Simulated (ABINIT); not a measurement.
**Cu3Sn: single point with PBE**

Crystal: Cu3Sn.

```xyz
4
Lattice="0.0000 3.0830 3.0830 3.0830 0.0000 3.0830 3.0830 3.0830 0.0000" Properties=species:S:1:pos:R:3 pbc="T T T"
Sn    0.0000    0.0000    0.0000
Cu    1.5415    1.5415    1.5415
Cu    4.6245    4.6245    4.6245
Cu    3.0830    3.0830    3.0830
```

The cell comes from a database or a generator and needn't be the stable form of this composition.

```json
{
 "Program": "ABINIT 10.8.3 (patched build)",
 "Task": "single point",
 "Functional": "PBE",
 "Potentials or basis": "JTH PAW PBE v2.0",
 "Cutoff": "707 eV",
 "k mesh": "8 × 8 × 8",
 "Occupations": "fermi-dirac, width 0.05 eV",
 "Spin": "no spin polarisation"
}
```

* Pressure: -0.2 GPa
* Band gap on the k mesh: none (metal or under the smearing width)
* Valence electrons inside the program's atomic spheres: Sn 12.03; Cu 17.35, 17.31

Levels at points of the mesh, in eV from the Fermi level:
```tsv
k point	band 32	band 33	band 34	band 35	band 36	band 37	band 38	band 39	band 40	band 41
(0.00, 0.00, 0.00)	-2.57	-2.57	1.33	2.17	2.17	2.17	3.32	3.32	3.32	3.95
(0.50, 0.00, 0.00)	-2.58	-2.58	-2.41	1.22	1.22	1.25	2.22	2.22	3.46	9.21
(0.50, 0.50, 0.00)	-2.77	-2.54	-2.52	-2.46	-2.46	0.36	1.15	9.32	9.32	10.21
```

Wall time 3.1 min on 1 thread of Intel(R) Xeon(R) Platinum 8375C CPU @ 2.90GHz (Ice Lake) (shared host), peak memory 0.21 GiB.
